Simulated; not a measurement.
**CsSbO$_{2}$ in the program, settings compared**

input.yaml:

```yaml
crystal:
  lattice:
    - [4.026863, 4.856907, 0.0]
    - [4.026863, -4.856907, 0.0]
    - [2.929064, 0.0, -4.705739]
  atoms:
    - { symbol: Cs, position: [0.64782, 0.35218, 0.75] }
    - { symbol: Cs, position: [0.35218, 0.64782, 0.25] }
    - { symbol: Sb, position: [0.08025, 0.91975, 0.75] }
    - { symbol: Sb, position: [0.91975, 0.08025, 0.25] }
    - { symbol: O, position: [0.7868, 0.8742, 0.7015] }
    - { symbol: O, position: [0.1258, 0.2132, 0.7985] }
    - { symbol: O, position: [0.2132, 0.1258, 0.2985] }
    - { symbol: O, position: [0.8742, 0.7868, 0.2015] }
  symmetry: { tolerance: 0.0003 }
kpoints:
  mp_grid: { grid: [3, 3, 4], shift: [0, 0, 0] }
magnetization:
  spin_polarized: false
scf:
  occupations: { method: fermi_dirac }
hamiltonian:
  pseudopotentials: { kind: paw }
  xc: r2scan
basis:
  ecutwfc: 500
output:
  forces: true
  stress: true
  eigenvalues: true
  write_density: true
  write_potential: true
  elf: true
  volumetric_format: npy
```

The command:

```bash
dft run input.yaml --threads 1 --pin off --max-ram 2560MiB --backend cpu --events-out ev --progress --plain --runs-dir out
```

Origin of the cell: a database entry, scaled a little.

The smearing width isn't typed, so it takes its default of 0.1 eV.

Output of this run (shortened):

```
Pseudopotentials: kind: paw
Pseudopotential: Cs, paw, valence charge 9, recommended cutoff 500 eV (meta_gga), Cs.paw
Pseudopotential: Sb, paw, valence charge 15, recommended cutoff 500 eV (meta_gga), Sb.paw
Pseudopotential: O, paw, valence charge 6, recommended cutoff 500 eV (meta_gga), O.paw
Functional definition: r2SCAN
  exchange = r2scan_x(k0 = k0, k1 = k1, a1 = a1)
  correlation = r2scan_c
Crystal: 8 atoms, lattice volume = 184.071 Å³
Basis set: ecut = 500 eV, 4687 PW (Γ), exchange–correlation on 192×192×180 points (64 copies of the dense FFT grid, shifted against one another)
Bands: 44, of which v1, the nominal top of the filled ones, is band 36 counted from 1 (35 counted from 0)
Symmetry: 4 space group operations
[… 11 lines left out …]
Initial density: superposition of atomic densities (neutral atoms: chi_scale 0, normalization atom), corrected by the library's trained network
Functional: x = r2scan, c = r2scan; τ floored in thin density (d = 2e-4 eV/Å³)
SCF iter   1: F=—  HF=-26646.872816 eV  Δρ=6.54e-3  dr2=7.61e-2  dr2_τ=2.74e-1
SCF iter   2: F=—  HF=-26647.043583 eV  Δρ=3.73e-3  dr2=1.60e-2  dr2_τ=1.53e-3  defer=28
SCF iter   3: F=—  HF=-26647.042849 eV  Δρ=9.14e-4  dr2=1.06e-3  dr2_τ=1.50e-4  defer=28
SCF iter   4: F=—  HF=-26647.042886 eV  Δρ=1.87e-4  dr2=5.37e-5  dr2_τ=4.81e-6  defer=28
SCF iter   5: F=—  HF=-26647.042902 eV  Δρ=6.60e-5  dr2=9.79e-6  dr2_τ=5.19e-7  defer=28
SCF iter   6: F=—  HF=-26647.042903 eV  Δρ=3.98e-5  dr2=2.89e-6  dr2_τ=2.49e-7  defer=28
SCF iter   7: F=—  HF=-26647.042903 eV  Δρ=9.52e-6  dr2=2.16e-7  dr2_τ=2.71e-9  defer=28
SCF iter   8: F=-26647.042903 eV  HF=-26647.042903 eV  Δρ=1.40e-6  dr2=5.06e-9  dr2_τ=1.64e-10
SCF 1 converged in 8 iterations: F = -26647.042903 eV  dr2 = 5.06e-9
SCF converged after 8 iterations
Free energy (F): -26647.042903 eV
Harris-Foulkes:  -26647.042903 eV  (|F-HF|=2.01e-9)
Internal energy: -26647.042902 eV  (E = F + TS)
E sigma→0 (E₀):  -26647.042902 eV
Entropy (-TS):   -0.000001 eV (-0.000 meV/atom)
Fermi energy:    7.785178 eV
--- Per-component energies (eV) ---
  E_band       = -555.100190
  E_kinetic    = 1411.170838
  E_local      = -7101.096552  (includes V_loc(G=0)·N_el)
  E_nonlocal   = 981.966671
  E_hartree    = 3109.316297
  E_xc         = -876.964548
  E_vxc        = -908.864830  (∫ρ·V_xc dr)
  E_paw        = -20036.929960  (= ΣΔE_a)
  E_vpaw       = -1211.583053  (= ΣTr[D̂ρ^β])
  E_aug_tail   = 0.003996  (compensation charges beyond the density's cutoff)
  E_vtau       = 54.668005  (kinetic-family band-sum trace: ∫τ·v_τ [+ j·A + Jᵃ·Aᵃ] dr)
  E_ewald      = -4135.493712
  E_core_change = 0.984069  (= ΣΔE_core)
  E_smearing   = -0.000001  (= −TS)
  Σ components = -26647.042903   (vs F -26647.042903, Δ=0.00e0)
--- Forces (eV/Å), atoms counted from 1 ---
  atom   1  Cs    -0.000000     0.016295    -0.000000
[… 2 lines left out …]
  atom   4  Sb     0.000000    -0.935217     0.000000
  atom   5  O     -0.385468    -0.262790    -0.133419
  atom   6  O      0.385468    -0.262790     0.133419
  atom   7  O      0.385468     0.262790     0.133419
  atom   8  O     -0.385468     0.262790    -0.133419
  max |Σ_I F_I| component: 0.00e0 eV/Å
--- Stress (GPa, compression-positive) ---
        2.971373      -0.000000      -0.107409
       -0.000000       2.646067      -0.000000
       -0.107395      -0.000000       2.784217
  P = ⅓ Tr σ = 2.8006 GPa (28.006 kbar)
```

The same input was run again with these changes:

1. `kpoints.mp_grid.grid` [3, 3, 4] → [2, 2, 2]; `basis.xc_grid` default → 2; `basis.ecutrho_ratio` default → 8
2. `basis.ecutrho_ratio` default → 6
3. `kpoints.mp_grid.shift` [0, 0, 0] → [0.5, 0.5, 0.5]; `basis.ecutrho_ratio` default → 9
4. `kpoints.mp_grid.grid` [3, 3, 4] → [1, 1, 1]; `scf.max_iter` default → 80

```tsv
run	end	SCF iterations	P (GPa)	max force component (eV/Å)	moment (μB)	ΔE(σ→0) (meV/atom)
base	converged	8	2.80	0.935	–	0
1	converged	8	2.77	0.948	–	-1.33
2	converged	8	2.80	0.935	–	0.00
3	converged	8	2.80	0.936	–	-0.08
4	converged	7	3.32	0.907	–	34.16
```

Energies are compared only where functional, datasets, charge and starting cell are the same.

Not properties of the system: run 4 (one k-point for a small cell).

Caveats of the base run: no spin-orbit coupling, though heavy elements are present.

The base run ran for 22 s on 1 thread of Arm Neoverse V2, with other jobs on the host, peak memory 0.91 GiB, from the program's own first density.
